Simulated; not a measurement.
**Au: the effect of functional**

Au:

```
Au
1.0
     1.39224   -2.52139    0.00000
     1.39224    2.52139    0.00000
     0.00000    0.00000    4.82704
Au
2
Direct
  0.33467 0.66533 0.25000
  0.66533 0.33467 0.75000
```

This isn't the form of Au at room conditions, which is fcc.

The cell isn't the ideal one: volume scaled by 0.96.

Alike in all runs:

| Property | Result |
| --- | --- |
| Program | unnamed code |
| Task | single point |
| Potentials or basis | all-electron LAPW, scalar-relativistic |
| Cutoff | 269 eV (chosen from the basis error) |
| Basis error allowed | 0.001 eV/atom |
| k mesh | 11 × 11 × 6 |
| Occupations | fermi-dirac, width 0.05 eV |
| Spin | no spin polarisation |

```tsv
functional	pressure (GPa)	largest force (eV/Å)
LDA	-3.4	0.03
PBEsol	?	?
r2SCAN	6.5	0.03
```

**Question.** What does the run with functional PBEsol give?

**Answer.** Pressure 1.2 GPa; largest force 0.04 eV/Å.

Wall-clock times with 2 atoms in the input: PBEsol single point, 91 s; LDA single point, 94 s; r2SCAN single point, 2 min. They ran on one thread of Arm Neoverse N1. This isn't a like-for-like benchmark. The hosts were shared with other jobs. The program was a development build.
